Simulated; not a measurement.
Level of theory: DFT, PBE, scalar-relativistic, no spin polarisation; plane waves to 420 eV with PAW datasets, Γ-centred 8×8×4 mesh, 0.05 eV Gaussian smearing. The datasets are the program's generated set soft_2.

The calculation on XSb2, where X is one element, gave:

```yaml
Space_group: C2/m (No. 12)
Conventional_cell: a = 10.350 Å, b = 3.693 Å, c = 8.384 Å, α = 90.00°, β = 120.51°, γ = 90.00°
Volume: 23.01 Å³/atom
Band_gap: zero (metallic)
Density_of_states_at_the_Fermi_level: about 0.1 states/(eV·atom)
Bader_charges: Sb -0.32, -0.55; X 0.87 e
Formation_energy_from_the_elements_0_K_uncorrected: -0.14 eV/atom
Bulk_modulus_Birch–Murnaghan: 100 GPa
Pressure_derivative_B0′: 4.8
```

Sites: Sb on 4i, Sb on 4i, X on 4i.

Q: Which element is X?
A. Lu
B. Re
C. Ta
D. W

A: C. X is Ta, so the compound is TaSb2.

The chain of runs began from a structure of the Materials Project database, expanded in volume; all values here are this work's own. Such entries can be computed or ordered models and not known phases.

No spin–orbit coupling, a notable omission for heavy elements.

Wall times with 6 atoms in the input, where recorded: PBE fixed-volume relaxation (7 runs), 25 to 31 s each; PBE single point, 48 s. They ran on 4 threads of Arm Neoverse V2. The times give a sense of scale, and aren't a controlled comparison. The hosts were shared, so the times are rough. The program was a development build.
